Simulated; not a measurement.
Cell and atoms are relaxed with the symmetry kept. Start:

```cif
data_structure
_symmetry_space_group_name_H-M 'P 1'
_symmetry_Int_Tables_number 1
_cell_length_a 11.5307
_cell_length_b 4.4052
_cell_length_c 3.5734
_cell_angle_alpha 90.000
_cell_angle_beta 90.000
_cell_angle_gamma 90.000
_cell_volume 181.51
loop_
_atom_site_label
_atom_site_type_symbol
_atom_site_fract_x
_atom_site_fract_y
_atom_site_fract_z
_atom_site_occupancy
V1 V 0.14880 0.11450 0.95003 1
V2 V 0.35120 0.88550 0.45003 1
V3 V 0.85120 0.11450 0.95003 1
V4 V 0.64880 0.88550 0.45003 1
O1 O 0.00000 0.00320 0.95000 1
O2 O 0.50000 0.99680 0.45000 1
O3 O 0.14583 0.47423 0.94998 1
O4 O 0.35417 0.52577 0.44998 1
O5 O 0.85417 0.47423 0.94998 1
O6 O 0.64583 0.52577 0.44998 1
O7 O 0.18131 0.00606 0.44999 1
O8 O 0.31869 0.99394 0.94999 1
O9 O 0.81869 0.00606 0.44999 1
O10 O 0.68131 0.99394 0.94999 1
```

These are results of an electronic-structure code, DFT PBE+U+D3(BJ), scalar-relativistic, plane waves, PAW, not measurements.

Settings: cutoff 420 eV, Γ-centred mesh 4×6×8 on the computed 14-atom cell, Gaussian smearing of 0.02 eV; U_eff V 3.25 eV on the d shells (Löwdin-orthogonalised atomic orbitals); no spin polarisation.

What does it relax to?

The volume increases by 0.04 Å³/atom to 13.00 Å³/atom, and the energy changes by under 0.1 meV/atom. Final structure:
```cif
data_structure
_symmetry_space_group_name_H-M 'Pmmn:1'
_symmetry_Int_Tables_number 59
_cell_length_a 3.5734
_cell_length_b 11.5323
_cell_length_c 4.4174
_cell_angle_alpha 90.000
_cell_angle_beta 90.000
_cell_angle_gamma 90.000
_cell_volume 182.04
loop_
_atom_site_label
_atom_site_type_symbol
_atom_site_symmetry_multiplicity
_atom_site_Wyckoff_symbol
_atom_site_fract_x
_atom_site_fract_y
_atom_site_fract_z
_atom_site_occupancy
V1 V 4 e 0.00000 0.85132 0.11359 1
O1 O 2 a 0.00000 0.00000 0.00204 1
O2 O 4 e 0.00000 0.85447 0.47231 1
O3 O 4 e 0.50000 0.81862 0.00538 1
```

Cost: 1 run of about 15 core-minutes, on Intel Xeon Processor @ 2.50GHz (Skylake/Cascade Lake) (shared hosts).